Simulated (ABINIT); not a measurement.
The system is LuN.

```
CELL_PARAMETERS angstrom
0.00000 2.38300 2.38300
2.38300 0.00000 2.38300
2.38300 2.38300 0.00000
ATOMIC_POSITIONS crystal
Lu 0.00000 0.00000 0.00000
N 0.50000 0.50000 0.50000
```

Base run:

```yaml
Program: ABINIT 10.8.3 (patched build)
Functional: LDA
Potentials_or_basis: JTH PAW PBE v2.0
Cutoff: 844 eV
k_mesh: 10 × 10 × 10
Occupations: fermi-dirac, width 0.05 eV
Spin: no spin polarisation
```

Its results: band gap on the k mesh none (metal or under the smearing width); pressure -9.0 GPa.

Problem. The run is repeated on the same cell with these changes: functional from LDA to PBEsol. What comes out?

Solution. Band gap on the k mesh none (metal or under the smearing width); pressure -4.0 GPa.

PBEsol binds less tightly than LDA, so the same cell stands under more pressure.

Caveats: the PAW data sets were made with another functional, which shifts forces and pressure a little.

Wall times with 2 atoms in the input: LDA single point, 1.9 min; PBEsol single point, 3.5 min. They ran on one thread of Intel Xeon Platinum 8488C (Sapphire Rapids). Launch command: `abinit run.abi > log 2>&1`. This isn't a like-for-like benchmark. The hosts were shared with other jobs.
